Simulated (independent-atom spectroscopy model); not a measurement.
# Characterising Tl2TeBr6 on paper

What would one expect for Tl2TeBr6? Wanted: its thin-foil X-ray spectrum, its X-ray refractive index, its fluorescence spectrum and its photoelectron survey.

Method: independent atoms, textbook formulas over atomic cross sections; no chemical shifts or fine structure; level and line energies, yields and scattering factors come from tables; computed with independent-atom spectroscopy model, version 2.

## 1. What is given

- formula: Tl2TeBr6
- density: 5.569 g/cm³ (from a DFT-relaxed cell)
- molar mass: 1015.78 g/mol
- atoms per volume: 29.7 per nm³

```tsv
element	atoms (%)	mass (%)
Tl	22.2	40.2
Te	11.1	12.6
Br	66.7	47.2
```

## 2. Thin-foil X-ray spectrum

Model: thin-foil X-ray emission: photons = atoms x relativistic binary-encounter-Bethe cross section (averaged denominator) with Coster-Kronig feeding x tabulated yield and branching; no absorption or detector response; main K, L (from Ca) and M (from Gd) lines over 0.5 percent, close pairs merged.

Given to the script:

```json
{
  "elements": ["Tl", "Te", "Br"],
  "counts": [2, 1, 6],
  "density": 5.569,
  "beam_energy": 200.0,
  "range_end": 10
}
```

Units: density in g/cm³, beam_energy in keV, range_end in keV.

The script writes no log. Its result record:

```text
{
  "status": "converged",
  "line_element": ["Br", "Br", "Br", "Br", "Br", "Br", "Tl", "Tl", "Te", "Te", "Te", "Te", "Te", "Te", "Te", "Tl"],
  "line_name": ["Ll", "Ln", "La1+2", "Lb6", "Lb1", "Lb3+4", "Ma1+2", "Mb", "Ll", "La1+2", "Lb1", "Lb3+4", "Lb2+15", "Lg1", "Lg2+3", "Ll"],
  "line_energy [keV]": [1.2934, 1.3395, 1.4808, 1.5226, 1.5259, 1.5977, 2.2702, 2.362, 3.3354, 3.7682, 4.0295, 4.1009, 4.3016, 4.5722, 4.829, 8.9534],
  "line_intensity [% of strongest]": [4.3075, 1.6321, 100.0, 0.50288, 42.988, 5.8036, 51.801, 27.188, 0.55889, 14.817, 6.6847, 2.7427, 1.9761, 0.90923, 0.5718, 1.6886]
}
```

Spectrum (EDX), without widths or background.

```
    Br Lℓ 1.293      4.31 #
    Br Lη 1.339      1.63 #
 Br Lα1+2 1.481       100 ################################
   Br Lβ6 1.523     0.503 
   Br Lβ1 1.526      43.0 ##############
 Br Lβ3+4 1.598      5.80 ##
 Tl Mα1+2 2.270      51.8 #################
    Tl Mβ 2.362      27.2 #########
    Te Lℓ 3.335     0.559 
 Te Lα1+2 3.768      14.8 #####
   Te Lβ1 4.029      6.68 ##
 Te Lβ3+4 4.101      2.74 #
Te Lβ2+15 4.302      1.98 #
   Te Lγ1 4.572     0.909 
 Te Lγ2+3 4.829     0.572 
    Tl Lℓ 8.953      1.69 #
```
(% of the strongest)

## 3. X-ray refractive index

Model: refractive index n = 1 - delta + i beta from Henke atomic scattering factors, independent atoms (rough under about 100 eV); 1/e length of the intensity, critical angle sqrt(2 delta) where beta is under 0.3 delta.

Given to the script:

```json
{
  "elements": ["Tl", "Te", "Br"],
  "counts": [2, 1, 6],
  "density": 5.569,
  "photon_energy": [74.6, 85.2, 91.84, 167.0, 524.9, 1220.0, 2293.2, 5414.7, 6930.3, 17479.3]
}
```

Units: density in g/cm³, photon_energy in eV.

The script writes no log. Its result record:

```text
{
  "status": "converged",
  "delta": [0.026689, 0.022196, 0.020437, 0.0072042, 0.0018348, 0.00046514, 0.0001446, 3.1948e-05, 1.9608e-05, 3.1037e-06],
  "beta": [0.028803, 0.023613, 0.021314, 0.0073102, 0.0010937, 0.00013416, 4.1409e-05, 4.6379e-06, 1.9116e-06, 2.7147e-07],
  "attenuation_length [um]": [0.045918, 0.049042, 0.050404, 0.080818, 0.17187, 0.60279, 1.039, 3.9288, 7.4476, 20.793],
  "critical_angle [deg]": ["-", "-", "-", "-", "-", 1.7476, 0.97437, 0.45799, 0.3588, 0.14275],
  "electron_density [1/A^3]": 1.3997
}
```

The same by photon energy:

```tsv
energy (eV)	λ (nm)	δ	β	β/δ	1/e length (μm)
74.600	16.62	0.0267	0.0288	1.1	0.0459
85.200	14.55	0.0222	0.0236	1.1	0.0490
91.840	13.50	0.0204	0.0213	1.0	0.0504
167.00	7.424	0.00720	0.00731	1.0	0.0808
524.90	2.362	0.00183	0.00109	0.60	0.172
1220.0	1.016	4.65e-04	1.34e-04	0.29	0.603
2293.2	0.5407	1.45e-04	4.14e-05	0.29	1.04
5414.7	0.2290	3.19e-05	4.64e-06	0.15	3.93
6930.3	0.1789	1.96e-05	1.91e-06	0.097	7.45
17479	0.07093	3.10e-06	2.71e-07	0.087	20.8
```

## 4. XRF spectrum

Model: primary fluorescence of a thick sample under monochromatic X-rays (Sherman equation, cascade cross sections of xraylib); no secondary enhancement or detector response; lines over 1 keV and 0.3 percent, close pairs merged; depth is the 1/e depth of the way in and out.

Given to the script:

```json
{
  "elements": ["Tl", "Te", "Br"],
  "counts": [2, 1, 6],
  "density": 5.569,
  "photon_energy": 17.479,
  "incidence_angle": 60,
  "take_off_angle": 40
}
```

Units: density in g/cm³, photon_energy in keV, incidence_angle in degrees, take_off_angle in degrees.

The script writes no log. Its result record:

```text
{
  "status": "converged",
  "line_element": ["Tl", "Tl", "Tl", "Tl", "Tl", "Tl", "Br", "Tl", "Tl", "Tl", "Tl", "Br", "Br", "Tl", "Tl", "Tl"],
  "line_name": ["Ma1+2", "Ll", "La2", "La1", "Ln", "Lb6", "Ka1+2", "Lb4", "Lb1", "Lb2+15", "Lb3", "Kb1+3", "Kb2", "Lg1", "Lg2", "Lg3"],
  "line_energy [keV]": [2.2702, 8.9534, 10.172, 10.268, 10.994, 11.812, 11.908, 11.931, 12.213, 12.269, 12.39, 13.29, 13.469, 14.291, 14.625, 14.738],
  "line_intensity [% of strongest]": [0.37071, 1.2474, 3.01, 26.89, 0.50382, 0.46367, 100.0, 1.7667, 21.235, 7.2269, 2.0571, 13.08, 1.0056, 2.8369, 0.31949, 0.35536],
  "line_depth [um]": [0.64898, 6.1389, 7.5317, 7.6387, 8.4271, 9.2621, 9.3561, 9.3784, 9.6485, 9.7017, 9.8144, 8.0224, 8.1807, 6.3799, 6.6285, 6.0972]
}
```

Spectrum (XRF), without widths or background.

```
 Tl Mα1+2 2.270     0.371 
    Tl Lℓ 8.953      1.25 
   Tl Lα2 10.17      3.01 #
   Tl Lα1 10.27      26.9 #########
    Tl Lη 10.99     0.504 
   Tl Lβ6 11.81     0.464 
 Br Kα1+2 11.91       100 ################################
   Tl Lβ4 11.93      1.77 #
   Tl Lβ1 12.21      21.2 #######
Tl Lβ2+15 12.27      7.23 ##
   Tl Lβ3 12.39      2.06 #
 Br Kβ1+3 13.29      13.1 ####
   Br Kβ2 13.47      1.01 
   Tl Lγ1 14.29      2.84 #
   Tl Lγ2 14.63     0.319 
   Tl Lγ3 14.74     0.355
```
(% of the strongest)

## 5. Photoelectron survey

Model: photoelectron survey: area = atoms x Dirac-Hartree-Slater cross section x dipole angular factor (unpolarised) x TPP-2M path with the stated gap; tabulated elemental binding energies, no chemical shifts, flat transmission; full shells over 14 eV, above 150 eV kinetic energy and 1 percent.

Given to the script:

```json
{
  "elements": ["Tl", "Te", "Br"],
  "counts": [2, 1, 6],
  "density": 5.569,
  "photon_energy": 1253.6,
  "source_analyser_angle": 54.7,
  "valence_electrons": 54,
  "tpp_gap_parameter": 0.0
}
```

Units: density in g/cm³, photon_energy in eV, source_analyser_angle in degrees, tpp_gap_parameter in eV.

The script writes no log. Its result record:

```text
{
  "status": "converged",
  "peak_element": ["Tl", "Br", "Te", "Te", "Br", "Br", "Tl", "Tl", "Te", "Tl", "Tl", "Tl", "Te", "Br", "Br", "Br", "Tl", "Tl", "Te", "Te", "Tl", "Tl", "Te", "Tl", "Te", "Te"],
  "peak_orbital": ["5d3/2", "4s", "4d5/2", "4d3/2", "3d5/2", "3d3/2", "5p3/2", "5p1/2", "4p", "4f7/2", "4f5/2", "5s", "4s", "3p3/2", "3p1/2", "3s", "4d5/2", "4d3/2", "3d5/2", "3d3/2", "4p3/2", "4p1/2", "3p3/2", "4s", "3p1/2", "3s"],
  "peak_binding [eV]": [14.7, 27.0, 40.4, 41.9, 69.0, 70.0, 73.5, 94.6, 103.3, 117.8, 122.2, 136.0, 169.4, 182.0, 189.0, 257.0, 385.0, 405.7, 573.0, 583.4, 609.5, 720.5, 820.8, 846.2, 870.8, 1006.0],
  "peak_area [% of strongest]": [7.3719, 4.2353, 9.0386, 6.2562, 47.392, 32.487, 8.8156, 3.3406, 11.104, 100.0, 78.056, 3.4979, 3.0583, 71.953, 36.854, 29.882, 70.987, 46.781, 50.572, 34.425, 27.272, 7.4244, 17.542, 6.1146, 7.5086, 4.0793]
}
```

With kinetic energies (work function left out):

```tsv
peak	binding (eV)	kinetic (eV)	area (%)
Tl 5d3/2	14.7	1238.9	7.37
Br 4s	27.0	1226.6	4.24
Te 4d5/2	40.4	1213.2	9.04
Te 4d3/2	41.9	1211.7	6.26
Br 3d5/2	69.0	1184.6	47.4
Br 3d3/2	70.0	1183.6	32.5
Tl 5p3/2	73.5	1180.1	8.82
Tl 5p1/2	94.6	1159.0	3.34
Te 4p	103.3	1150.3	11.1
Tl 4f7/2	117.8	1135.8	100
Tl 4f5/2	122.2	1131.4	78.1
Tl 5s	136.0	1117.6	3.50
Te 4s	169.4	1084.2	3.06
Br 3p3/2	182.0	1071.6	72.0
Br 3p1/2	189.0	1064.6	36.9
Br 3s	257.0	996.6	29.9
Tl 4d5/2	385.0	868.6	71.0
Tl 4d3/2	405.7	847.9	46.8
Te 3d5/2	573.0	680.6	50.6
Te 3d3/2	583.4	670.2	34.4
Tl 4p3/2	609.5	644.1	27.3
Tl 4p1/2	720.5	533.1	7.42
Te 3p3/2	820.8	432.8	17.5
Tl 4s	846.2	407.4	6.11
Te 3p1/2	870.8	382.8	7.51
Te 3s	1006.0	247.6	4.08
```

Spectrum (XPS), without widths or background.

```
Tl 5d3/2 14.70      7.37 ##
   Br 4s 27.00      4.24 #
Te 4d5/2 40.40      9.04 ###
Te 4d3/2 41.90      6.26 ##
Br 3d5/2 69.00      47.4 ###############
Br 3d3/2 70.00      32.5 ##########
Tl 5p3/2 73.50      8.82 ###
Tl 5p1/2 94.60      3.34 #
   Te 4p 103.3      11.1 ####
Tl 4f7/2 117.8       100 ################################
Tl 4f5/2 122.2      78.1 #########################
   Tl 5s 136.0      3.50 #
   Te 4s 169.4      3.06 #
Br 3p3/2 182.0      72.0 #######################
Br 3p1/2 189.0      36.9 ############
   Br 3s 257.0      29.9 ##########
Tl 4d5/2 385.0      71.0 #######################
Tl 4d3/2 405.7      46.8 ###############
Te 3d5/2 573.0      50.6 ################
Te 3d3/2 583.4      34.4 ###########
Tl 4p3/2 609.5      27.3 #########
Tl 4p1/2 720.5      7.42 ##
Te 3p3/2 820.8      17.5 ######
   Tl 4s 846.2      6.11 ##
Te 3p1/2 870.8      7.51 ##
    Te 3s 1006      4.08 #
```
(% of the strongest)

## 6. Outcome

| quantity | value |
| --- | --- |
| strongest thin-foil line | Br Lα1+2, 1.481 keV |
| δ, β at 17479 eV | 3.10e-06, 2.71e-07 |
| 1/e length at 17479 eV | 20.8 μm |
| critical angle there | 0.143° |
| strongest fluorescence line | Br Kα1+2, 11.91 keV |
| depth of that line | 9.36 μm |
| strongest photoelectron peak | Tl 4f7/2, 117.8 eV |

What this shows: The strongest feature of the thin-foil spectrum is Br Lα1+2 at 1.481 keV. With 67 % of the atoms, Br carries 59 % of the listed signal. From 74.60 to 17479 eV the 1/e length grows by a factor of 450. The strongest feature of the fluorescence is Br Kα1+2 at 11.91 keV. With 67 % of the atoms, Br carries 63 % of the listed signal. Te shows nothing within the model's range and threshold. The strongest feature of the survey is Tl 4f7/2 at 117.8 eV. With 22 % of the atoms, Tl carries 50 % of the listed signal. Bonding is absent from the model, so shifts and fine structure near edges are missing.
